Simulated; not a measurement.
# MgO: the change of pressure and energy above lowest point with volume scale

All results are calculated. Free energy against uniform scaling of the volume at fixed shape and fractions; periodic cell, basis, potentials, k mesh and filling as listed.

The cell before it is scaled or strained (space group P6_3/mmc, No. 194):
```
MgO
1.0
      3.4980     0.0000     0.0000
     -1.7490     3.0293     0.0000
      0.0000     0.0000     4.1919
Mg O
2 2
Direct
  0.66667 0.33333 0.75000
  0.33333 0.66667 0.25000
  0.66667 0.33333 0.25000
  0.33333 0.66667 0.75000
```

Settings of every row: functional r2SCAN; dispersion none; potentials PAW; wave cutoff 530 eV; density cutoff 2120 eV; k mesh 6x6x6; k shift 0x0x0; occupations fixed; smearing width 0 eV; spin none.

Limits: the cell comes from a prototype or a list of computed structures and needn't be the stable phase.

| row | volume scale | V (Å³/atom) | pressure (GPa) | energy above lowest point (meV/atom) |
| --- | --- | --- | --- | --- |
| 1 | 0.9406 | 10.445 | 7.95 | 12.9 |
| 2 | 0.9703 | 10.775 | 3.01 | 1.7 |
| 3 | 1 | 11.105 | -1.24 | 0 |
| 4 | 1.0297 | 11.435 | ? | ? |
| 5 | 1.0594 | 11.764 | -8.05 | 19.8 |

Question: what pressure and energy above lowest point should row 4 give?

Worked fit of pressure. Take u = (V_r/V)^(2/3) − 1 with V_r = 10.94 Å³ an atom, which is twice the finite (Eulerian) strain; such expansions in the strain, on which the Birch-Murnaghan equation of state is built, carry the rest volume and the bulk modulus. The shown rows have u = 0.03135, 0.01018, -0.00993, -0.04726. Least squares give pressure = 0.807 + 211.68 × u + 513.7 × u² GPa; a straight line predicts inner rows, each left out in turn, worse (root mean square 0.5 against 0.011 GPa). The rows lie off it by 0.00, -0.01, 0.00, 0.00. The pressure vanishes at u = -0.0038, or V = 11 Å³ an atom, and there the bulk modulus at fixed shape and fractions is B = −V dP/dV = (2/3)(1 + u) dP/du = 138 GPa. Letting shape and atoms relax would as a rule lower it, by much in layered, chain or molecular crystals. The withheld row has u = -0.02907, so the fit gives 0.807 + 211.68 × (-0.02907) + 513.7 × (-0.02907)² = -4.91 GPa.

The calculation gave -4.9 GPa. The fit lies 0.01 GPa (0.062 % of the column's range) below it, one unit of the last digit.

Worked fit of energy above lowest point. Take u = (V_r/V)^(2/3) − 1 with V_r = 10.94 Å³ an atom, which is twice the finite (Eulerian) strain; such expansions in the strain, on which the Birch-Murnaghan equation of state is built, carry the rest volume and the bulk modulus. The shown rows have u = 0.03135, 0.01018, -0.00993, -0.04726. Least squares give energy above lowest point = −0.24 + 82.8 × u + 10728 × u² meV/atom; a straight line predicts inner rows, each left out in turn, worse (root mean square 10 against 0.022 meV/atom). All shown rows lie on it to the printed digit. Its lowest point lies at u = -0.0039, or V = 11 Å³ an atom, and the curvature there gives the bulk modulus at fixed shape and fractions, B = (4/9)(1 + u)² E″(u)/V = 138 GPa. Letting shape and atoms relax would as a rule lower it, by much in layered, chain or molecular crystals. The withheld row has u = -0.02907, so the fit gives −0.24 + 82.8 × (-0.02907) + 10728 × (-0.02907)² = 6.4 meV/atom.

The calculation gave 6.4 meV/atom. The fit meets it to the printed digit.

Run times: 5 timed runs behind this (inputs of 4 atoms) needed 2.8 to 3.2 s of wall time each (median 2.9 s), on one thread of Arm Neoverse V2. The hosts were shared with other jobs. The program was a development build.
